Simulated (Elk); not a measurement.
# Bi in Elk: single point with PBE

Aim: the single point of Bi with PBE.

Everything below comes from runs of Elk 11.2.3 (patched build). Logs are shortened: lines on timing, memory, paths and dates and some standing lists are left out, and cuts for length are marked.

## 1. The cell of the first run

The cell holds a slab with vacuum, 3 atoms: a = 4.539 Å, b = 4.539 Å, c = 26.829 Å, α = 90.00°, β = 90.00°, γ = 120.00°.

## 2. Single point, PBE (the (0 0 1) slab of Bi, cut from the database cell, not relaxed)

elk.in

```
tasks
  0
  33
  43
  53

xctype
  20

rgkmax
  8.0

gmaxvr
  14.0

lmaxapw
  9

lmaxo
  8

nrmtscf
  1.5

nempty
  8

epspot
  1e-06

epsengy
  1e-05

maxscl
  120

stype
  3

swidth
  0.001837466

tforce
  .true.

plot3d
  0 0 0
  1 0 0
  0 1 0
  0 0 1
  17 17 96

tshift
  .false.

sppath
  './'

avec
  8.57746744610 0.00000000000 0.00000000000
  -4.28873372288 7.42830470847 0.00000000000
  0.00000000000 0.00000000000 50.69946219758

atoms
  1
  'Bi.in'
  3
  0.3333333333 0.6666666666 0.2795482500   0.000 0.000 0.000
  0.6666666667 0.3333333334 0.5000000000   0.000 0.000 0.000
  0.3333333333 0.6666666666 0.7204517500   0.000 0.000 0.000

ngridk
  7 7 1
```

Bi.in

```
 'Bi'                                       : spsymb
 'bismuth'                                  : spname
  -83.0000                                  : spzn
   380947.9285                              : spmass
  0.219529E-06    2.8000    49.7254    700    : rminsp, rmt, rmaxsp, nrmt
  24                                        : nstsp
   1   0   1   2.00000  T                   : nsp, lsp, ksp, occsp, spcore
   2   0   1   2.00000  T
   2   1   1   2.00000  T
   2   1   2   4.00000  T
   3   0   1   2.00000  T
   3   1   1   2.00000  T
   3   1   2   4.00000  T
   3   2   2   4.00000  T
   3   2   3   6.00000  T
   4   0   1   2.00000  T
   4   1   1   2.00000  T
   4   1   2   4.00000  T
   4   2   2   4.00000  T
   4   2   3   6.00000  T
   4   3   3   6.00000  T
   4   3   4   8.00000  T
   5   0   1   2.00000  T
   5   1   1   2.00000  T
   5   1   2   4.00000  T
   5   2   2   4.00000  F
   5   2   3   6.00000  F
   6   0   1   2.00000  F
   6   1   1   1.00000  F
   6   1   2   2.00000  F
   1                                        : apword
    0.1500   0  F                           : apwe0, apwdm, apwve
   0                                        : nlx
   5                                        : nlorb
   0   2                                    : lorbl, lorbord
    0.1500   0  F                           : lorbe0, lorbdm, lorbve
    0.1500   1  F
   1   2                                    : lorbl, lorbord
    0.1500   0  F                           : lorbe0, lorbdm, lorbve
    0.1500   1  F
   2   2                                    : lorbl, lorbord
    0.1500   0  F                           : lorbe0, lorbdm, lorbve
    0.1500   1  F
   2   2                                    : lorbl, lorbord
    0.1500   0  F                           : lorbe0, lorbdm, lorbve
   -0.9498   0  T
   0   2                                    : lorbl, lorbord
    0.1500   0  F                           : lorbe0, lorbdm, lorbve
   -0.5393   0  T
```

Potentials or basis: APW+lo.

On the command line:

```console
$ OMP_NUM_THREADS=8 elk
```

INFO.OUT:

```text
┌─────────────────────────┐
│ Elk code version 11.2.3 │
└─────────────────────────┘

All units are atomic (Hartree, Bohr, etc.)

┌─────────────────────────────────────────────────┐
│ Ground-state run starting from atomic densities │
└─────────────────────────────────────────────────┘

Lattice vectors :
   8.577467446       0.000000000       0.000000000
  -4.288733723       7.428304708       0.000000000
   0.000000000       0.000000000       50.69946220

Reciprocal lattice vectors :
  0.7325221980      0.4229218882      -0.000000000
   0.000000000      0.8458437764       0.000000000
   0.000000000      -0.000000000      0.1239300189

Unit cell volume      :    3230.369053
Brillouin zone volume :   0.7678695819E-01

Muffin-tin inner radius fraction :   0.1000000000E-01

Nuclei treated as point charges

Species : 1 (Bi)
 parameters loaded from : Bi.in
 name : bismuth
 nuclear charge    :   -83.00000000
 electronic charge :    83.00000000
 atomic mass :    380947.9285
 muffin-tin radius :    2.800000000
 number of radial points in muffin-tin :   1049
 inner part over the whole radius :   0.9974849821E-02
 number on inner part of muffin-tin    :    761
 approximate nuclear radius :   0.1052171418E-03
 number of mesh points to nuclear radius :    412
 atomic positions (lattice), magnetic fields (Cartesian) :
  1 :   0.33333333  0.66666667  0.27954825    0.00000000  0.00000000  0.00000000
  2 :   0.66666667  0.33333333  0.50000000    0.00000000  0.00000000  0.00000000
  3 :   0.33333333  0.66666667  0.72045175    0.00000000  0.00000000  0.00000000

Total number of atoms per unit cell :    3
Total muffin-tin volume :    275.8569677
 ratio of muffin-tin to unit cell volume :   0.8539487692E-01

Spin treatment :
 spin-unpolarised

Number of Bravais lattice symmetries :   24
Number of crystal symmetries         :   12
Crystal has no inversion symmetry
Complex Hermitian eigensolver will be used

k-point grid :      7     7     1
k-point offset :    0.000000000       0.000000000       0.000000000
k-point set is reduced with full crystal symmetry group
Total number of k-points :       12

Muffin-tin radius times maximum |G+k| :    8.000000000
 using average radius
Maximum |G+k| for APW functions       :    2.857142857
Maximum (1/2)|G+k|²                   :    4.081632653
Maximum |G| for potential and density :    14.00000000
Constant for pseudocharge density :   10
 order of it for each species :   17
 order of it for pair densities of each species (exact exchange by exxq0 0: 19) :   13
Radial integration step length :    1

G-vector grid sizes :     40    40   240
Number of G-vectors :   149607

Maximum angular momentum used for
 APW functions            :    9
 outer part of muffin-tin :    8
 inner part of muffin-tin :    2

Total nuclear charge    :   -249.0000000
Total core charge       :    204.0000000
Total valence charge    :    45.00000000
Total excess charge     :    0.000000000
Total electronic charge :    249.0000000

Effective Wigner radius, rₛ :    1.457654938

Number of empty states         :     24
Total number of valence states :     47
Total number of core states    :    204

Third-order local-orbitals added for an l without core states : T
Total number of local-orbitals :     45

Exchange-correlation functional :     20     0     0
[... 21 lines left out ...]

Energies :
 Fermi                       :    -0.11982615544451
 sum of occupied eigenvalues :     -40208.150893385
 electron kinetic            :      75736.968319218
 core electron kinetic       :      75297.324258479
 Coulomb                     :     -139286.48738225
 Coulomb potential           :     -114374.01095729
 nuclear-nuclear             :      427.00900075738
 electron-nuclear            :     -165069.02379064
 Madelung                    :     -82099.481903605
 xc potential                :     -1571.1082553155
 exchange                    :     -1180.3508229463
 correlation                 :     -15.220118090754
 electron entropic           :    -0.24949630682016E-02
 total energy                :     -64745.092499032

Density of states at Fermi energy :    208.9706901
 (states/Hartree/unit cell)

Estimated indirect band gap :   0.3598427679E-02
 from k-point 3 to k-point 10
Estimated direct band gap   :   0.8114757934E-02
 at k-point 4

Charges :
 core                        :    204.0000000
 valence                     :    45.00000000
 interstitial                :    6.630253976
 muffin-tins (core leakage)
  species : 1 (Bi)
   atom 1                    :    80.69738424     (  0.6697006869E-03)
   atom 2                    :    80.97497754     (  0.6697036255E-03)
   atom 3                    :    80.69738424     (  0.6697006869E-03)
 total in muffin-tins        :    242.3697460
 total calculated charge     :    248.9979771
 total charge                :    249.0000000
 error                       :   0.2022904851E-02

┌─────────────────┐
│ Loop number : 2 │
└─────────────────┘

Energies :
 Fermi                       :    -0.11889833432687
 sum of occupied eigenvalues :     -40208.089638412
 electron kinetic            :      75737.379464513
 core electron kinetic       :      75297.489235194
 Coulomb                     :     -139286.55921948
 Coulomb potential           :     -114378.77569358
 nuclear-nuclear             :      427.00900075738
 electron-nuclear            :     -165064.40012434
 Madelung                    :     -82097.171372693
 xc potential                :     -1566.6934093485
 exchange                    :     -1180.3515039435
 correlation                 :     -15.219869367955
 electron entropic           :    -0.25377234726097E-02
 total energy                :     -64744.753666003

Density of states at Fermi energy :    214.0124335
 (states/Hartree/unit cell)

Estimated indirect band gap :   0.3057913374E-02
 from k-point 5 to k-point 9
Estimated direct band gap   :   0.5927375029E-02
 at k-point 5

Charges :
 core                        :    204.0000000
 valence                     :    45.00000000
 interstitial                :    6.629537990
 muffin-tins (core leakage)
  species : 1 (Bi)
   atom 1                    :    80.73355078     (  0.6692643138E-03)
   atom 2                    :    80.90336045     (  0.6695724897E-03)
   atom 3                    :    80.73355078     (  0.6692643138E-03)
 total in muffin-tins        :    242.3704620
 total calculated charge     :    248.9979781
 total charge                :    249.0000000
 error                       :   0.2021867457E-02

RMS change in Kohn-Sham potential (target) :   0.1698785051     (  0.1000000000E-05)
Absolute change in total energy (target)   :   0.3388330281     (  0.1000000000E-04)

[... 15 loops left out; their totals and residuals stand in TOTENERGY.OUT and RMSDVS.OUT ...]

┌──────────────────┐
│ Loop number : 18 │
└──────────────────┘

Energies :
 Fermi                       :    -0.91501108122536E-01
 sum of occupied eigenvalues :     -40205.480572287
 electron kinetic            :      75738.002857164
 core electron kinetic       :      75294.728354861
 Coulomb                     :     -139286.68845055
 Coulomb potential           :     -114378.39937603
 nuclear-nuclear             :      427.00900075738
 electron-nuclear            :     -165064.74830845
 Madelung                    :     -82097.488762534
 xc potential                :     -1565.0840534221
 exchange                    :     -1180.5102173319
 correlation                 :     -15.225531984042
 electron entropic           :    -0.28687870076603E-02
 total energy                :     -64744.424211488

Density of states at Fermi energy :    252.9586341
 (states/Hartree/unit cell)

Estimated indirect band gap :   0.2776161176E-02
 from k-point 3 to k-point 11
Estimated direct band gap   :   0.3419206360E-02
 at k-point 9

Charges :
 core                        :    204.0000000
 valence                     :    45.00000000
 interstitial                :    6.370909092
 muffin-tins (core leakage)
  species : 1 (Bi)
   atom 1                    :    80.87689408     (  0.6528439847E-03)
   atom 2                    :    80.87530276     (  0.6527300481E-03)
   atom 3                    :    80.87689408     (  0.6528439847E-03)
 total in muffin-tins        :    242.6290909
 total calculated charge     :    248.9980278
 total charge                :    249.0000000
 error                       :   0.1972232358E-02

RMS change in Kohn-Sham potential (target) :   0.7065728475E-06 (  0.1000000000E-05)
Absolute change in total energy (target)   :   0.9919916920E-05 (  0.1000000000E-04)

Convergence targets achieved

┌──────────────────┐
│ Loop number : 19 │
└──────────────────┘

Energies :
 Fermi                       :    -0.91501218818061E-01
 sum of occupied eigenvalues :     -40205.480611979
 electron kinetic            :      75738.002830593
 core electron kinetic       :      75294.728332319
 Coulomb                     :     -139286.68845194
 Coulomb potential           :     -114378.39943339
 nuclear-nuclear             :      427.00900075738
 electron-nuclear            :     -165064.74825328
 Madelung                    :     -82097.488735246
 xc potential                :     -1565.0840091866
 exchange                    :     -1180.5102172417
 correlation                 :     -15.225532003146
 electron entropic           :    -0.28687849751465E-02
 total energy                :     -64744.424239376

Density of states at Fermi energy :    252.9584973
 (states/Hartree/unit cell)

Estimated indirect band gap :   0.2776151388E-02
 from k-point 6 to k-point 11
Estimated direct band gap   :   0.3419193732E-02
 at k-point 9

Charges :
 core                        :    204.0000000
 valence                     :    45.00000000
 interstitial                :    6.370909237
 muffin-tins (core leakage)
  species : 1 (Bi)
   atom 1                    :    80.87689443     (  0.6528439759E-03)
   atom 2                    :    80.87530190     (  0.6527300259E-03)
   atom 3                    :    80.87689443     (  0.6528439759E-03)
 total in muffin-tins        :    242.6290908
 total calculated charge     :    248.9980278
 total charge                :    249.0000000
 error                       :   0.1972232328E-02

┌──────────────────────────────┐
│ Self-consistent loop stopped │
└──────────────────────────────┘

Warning : core states of species 1 leak from the muffin-tin :   0.6528439759E-03

Wrote STATE.OUT

Warning : forces can be off the total's slope at a low rgkmax or by a GGA

Forces :
 species :    1 (Bi)
  atom :    1
   Hellmann-Feynman          :     0.00000000   -0.00000000    0.00889001
   IBS                       :    -0.00000000    0.00000000   -0.00829214
   total force               :     0.00000000   -0.00000000    0.00059787
   total magnitude           :     0.00059787
  atom :    2
   Hellmann-Feynman          :    -0.00000000    0.00000000    0.00000000
   IBS                       :     0.00000000   -0.00000000   -0.00000000
   total force               :    -0.00000000   -0.00000000    0.00000000
   total magnitude           :     0.00000000
  atom :    3
   Hellmann-Feynman          :     0.00000000   -0.00000000   -0.00889001
   IBS                       :    -0.00000000    0.00000000    0.00829214
   total force               :     0.00000000    0.00000000   -0.00059787
   total magnitude           :     0.00059787
```

It took 93 s on 8 threads of Intel Xeon Platinum 8375C at 2.90GHz (Ice Lake), shared host; peak memory 1.2 GiB.

Results:

```yaml
Free_energy: -1761785.5353 eV
Largest_force: 0.031 eV/Å
Band_gap_on_the_k_mesh: none (metal or under the smearing width)
Work_function: 4.82 eV
Density_of_states_at_the_Fermi_level: 9.30 states/eV per cell
```

Forces on the atoms (eV/Å):
```
Bi   0.000  0.000  0.031
Bi   0.000  0.000  0.000
Bi   0.000  0.000 -0.031
```

Caveat: levels beside a vacuum are less certain in this program; with lmaxo under 10 this program's forces and energies of distorted or low-symmetry cells aren't converged; spin-orbit coupling is left out, which moves the levels of the heavy elements; forces at this basis size can be off by some per cent; some core charge leaks from the spheres.
